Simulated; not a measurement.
The cell is a 9-atom cell of Ta2PdS6 started from a crystallographic database; cell and atoms were relaxed with r2SCAN+rVV10. Space group C2/m (No. 12), monoclinic; a = 11.884 Å, b = 3.281 Å, c = 9.985 Å, β = 115.7° in the conventional setting, 19.49 Å³ an atom. Ta has 7 S at 2.48–2.60 Å; Pd has 4 S at 2.33–2.35 Å; S has 1 Pd at 2.35 Å and 2 Ta at 2.49 Å; S has 1 Pd at 2.33 Å and 2 Ta at 2.48 Å; S has 3 Ta at 2.48–2.60 Å.

```
Ta Pd S
1.0
     5.94197   -1.64067    0.00899
     5.94197    1.64067    0.00899
    -4.34215    0.00000    8.99114
Ta Pd S
2 1 6
Cartesian
  0.6786 0.0000 6.3524
  6.8632 0.0000 2.6567
  0.0000 0.0000 0.0000
  -0.8944 0.0000 2.1678
  8.4362 0.0000 6.8414
  5.5144 0.0000 7.8573
  2.0274 0.0000 1.1518
  2.0437 0.0000 4.1350
  5.4981 0.0000 4.8741
```

4 runs of a plane-wave code on this cell differ in the functional (and in the settings that go with it). Levels are in eV from each run's valence top; v1 is the last filled band, c1 the first empty one.

Run A, mean stress +0.2 GPa (compression positive):
```
point     v4     v3     v2     v1    c1    c2
    Γ  -1.36  -1.06  -0.77  -0.37  0.53  1.78
    C  -2.08  -1.99  -1.61  -1.15  0.41  2.12
   Y₂  -1.81  -1.67  -1.59  -0.12  0.88  0.90
   M₂  -1.76  -1.63  -0.87  -0.46  0.65  0.89
    D  -1.91  -1.82  -1.38  -1.29  0.50  1.92
    A  -1.54  -1.32  -1.16   0.00  0.95  0.96
```

Run B, mean stress +2.4 GPa (compression positive):
```
point     v4     v3     v2     v1     c1    c2
    Γ  -1.30  -0.98  -0.61  -0.37  -0.04  1.15
    C  -1.88  -1.79  -1.49  -0.94  -0.15  1.39
   Y₂  -1.64  -1.54  -1.28  -0.11   0.26  0.30
   M₂  -1.59  -1.55  -0.70  -0.45   0.06  0.31
    D  -1.72  -1.61  -1.28  -1.06  -0.03  1.21
    A  -1.34  -1.23  -1.08   0.00   0.31  0.33
```

Run C, mean stress +1.2 GPa (compression positive):
```
point     v4     v3     v2     v1    c1    c2
    Γ  -1.33  -1.03  -0.66  -0.39  0.12  1.30
    C  -1.96  -1.89  -1.55  -0.98  0.03  1.58
   Y₂  -1.73  -1.59  -1.39  -0.12  0.39  0.48
   M₂  -1.66  -1.59  -0.75  -0.48  0.22  0.46
    D  -1.79  -1.69  -1.34  -1.08  0.14  1.39
    A  -1.45  -1.29  -1.11   0.00  0.44  0.53
```

Run D, mean stress -5.0 GPa (compression positive):
```
point     v4     v3     v2     v1     c1    c2
    Γ  -1.31  -0.98  -0.61  -0.37  -0.13  1.10
    C  -1.91  -1.81  -1.49  -0.98  -0.26  1.30
   Y₂  -1.64  -1.57  -1.30  -0.12   0.19  0.21
   M₂  -1.61  -1.59  -0.70  -0.46  -0.02  0.23
    D  -1.74  -1.61  -1.28  -1.11  -0.14  1.10
    A  -1.36  -1.23  -1.11   0.00   0.24  0.24
```

Question: Match the runs to LDA, PBE, r2SCAN, HSE06.

Answer: A is HSE06, B is PBE, C is r2SCAN, D is LDA. In order of the gap: LDA none (overlap 0.35), PBE none (overlap 0.24), r2SCAN none (overlap 0.04), HSE06 0.33 eV.

Spin-unpolarised throughout; all numbers are computed.

No spin-orbit coupling is included; it can move band edges with weight on the heavy atoms by tenths of an eV.

The program warns that its thresholds are loose for a hybrid's stress.

Where bands overlap, v1 and c1 are numbered by the electron count and aren't everywhere filled or empty.

Overlapping bands make a metal at that level, for which these meshes are coarse; small forces, stresses and energy differences are uncertain. A small overlap in a semilocal functional can be an artefact that a hybrid or GW lifts.

The meshes of the hybrids are coarse, so their gaps aren't converged to the digits shown.

Timing: 6 timed runs behind this (inputs of 9 atoms) needed 10 s to 4.2 min of wall time each (median 36 s), on 4 threads of Arm Neoverse V2. Among them: LDA single point, 10 s; PBE band structure, 11 s; r2SCAN single point, 22 s; r2SCAN+rVV10 relaxation, 2.9 min; HSE06 single point, 4.2 min. Launch command: `dft run input.yaml --threads 4 --pin off --max-ram 7372MiB --backend cpu --events-out ev --progress --plain --runs-dir out`. Each time covers all that its run computed. The hosts were shared, so the times are rough. The program was a development build.
